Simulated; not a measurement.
**Bi: the effect of functional**

The system is Bi.

```xyz
4
Lattice="-4.4497 4.4497 2.0656 4.4497 -4.4497 2.0656 4.4497 4.4497 -2.0656" Properties=species:S:1:pos:R:3 pbc="T T T"
Bi    3.1535    1.2963    0.0000
Bi    1.2963    3.1535    2.0656
Bi    1.2963    5.7460    0.0000
Bi    3.1535   -1.2963    2.0656
```

This isn't the form of Bi at room conditions, which is rhombohedral.

Alike in all runs:

| Quantity | Value |
| --- | --- |
| Program | unnamed code |
| Task | band structure |
| Potentials or basis | all-electron LAPW, scalar-relativistic |
| Cutoff | 161 eV |
| Basis error allowed | 0.002 eV/atom |
| k mesh | 7 × 7 × 7 |
| Occupations | fermi-dirac, width 0.05 eV |
| Spin | no spin polarisation |

Question: One run gave: pressure -2.8 GPa; largest force 0.16 eV/Å. Which functional did it use?
A. LDA
B. PBEsol
C. r2SCAN

Answer: A.

```csv
functional,pressure (GPa),largest force (eV/Å)
PBEsol,-1.8,0.12
LDA,-2.8,0.16
r2SCAN,-0.7,0.04
```

Not every run made on this cell is shown here.

Wall times with 4 atoms in the input: LDA band structure, 42 s; PBEsol band structure, 43 s; r2SCAN band structure, 48 s. They ran on 2 threads of Arm Neoverse V2. The times give a sense of scale, and aren't a controlled comparison. The hosts were shared, so the times are rough. The program was a development build.
